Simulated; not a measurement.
Wanted: the native input for a run.

| Property | Result |
| --- | --- |
| Task | relaxation of cell and atoms |
| Functional | PBEsol |
| Potentials or basis | built-in PAW |
| Cutoff | 420 eV (not typed: the program's choice for these potentials) |
| k mesh | 8 × 8 × 8 |
| Occupations | fermi-dirac, width 0.05 eV |
| Spin | no spin polarisation |
| Target pressure | 10 GPa |
| Target pressure (GPa) | 10 |

Crystal: TiPd.

```xyz
2
Lattice="3.1800 0.0000 0.0000 0.0000 3.1800 0.0000 0.0000 0.0000 3.1800" Properties=species:S:1:pos:R:3 pbc="T T T"
Pd    0.0000    0.0000    0.0000
Ti    1.5900    1.5900    1.5900
```

One way to write it, as run:

input.yaml

```yaml
crystal:
  lattice:
    - [3.18, 0.0, 0.0]
    - [0.0, 3.18, 0.0]
    - [0.0, 0.0, 3.18]
  atoms:
    - { symbol: Pd, position: [0.0, 0.0, 0.0] }
    - { symbol: Ti, position: [0.5, 0.5, 0.5] }
hamiltonian:
  xc: pbesol
  pseudopotentials: { kind: paw }
kpoints:
  mp_grid: { grid: [8, 8, 8] }
scf:
  occupations: { method: fermi_dirac, width: 0.05 }
output:
  forces: true
  stress: true
  eigenvalues: true
  write_density: true
  write_potential: true
  elf: true
  volumetric_format: npy
relax:
  f_tol: 0.01
  max_steps: 40
  cell: { stress_tol: 0.05, p_target: 10.0 }
```

Potentials or basis: built-in PAW.

Launch:

```console
$ dft run input.yaml --threads 2 --pin off --max-ram 5632MiB --backend cpu --events-out ev --progress --plain --runs-dir out
```

It gave:

```yaml
Relaxed_volume: 14.59 Å³/atom
Relaxed_cell: a = 3.079 Å, b = 3.079 Å, c = 3.079 Å, α = 90.00°, β = 90.00°, γ = 90.00°
Space_group_after_relaxing_to_0.05_Å: Pm-3m (No. 221)
Energy_change_on_relaxing_the_enthalpy_is_what_falls: +7.8 meV/atom
Ionic_steps: 6
Pressure_after_relaxing: 10.0 GPa
Band_gap_on_the_k_mesh: none (metal or under the smearing width)
```

Caveat: the plane-wave basis is chosen anew once the cell has moved, so the energies of steps on either side of that aren't comparable; the PAW data sets come from PBE, with cores solved anew for the run's functional, which leaves a small shift of forces and pressure.

It took 4.2 s on 2 threads of Arm Neoverse V2, with other jobs on the host, peak memory 0.32 GiB.
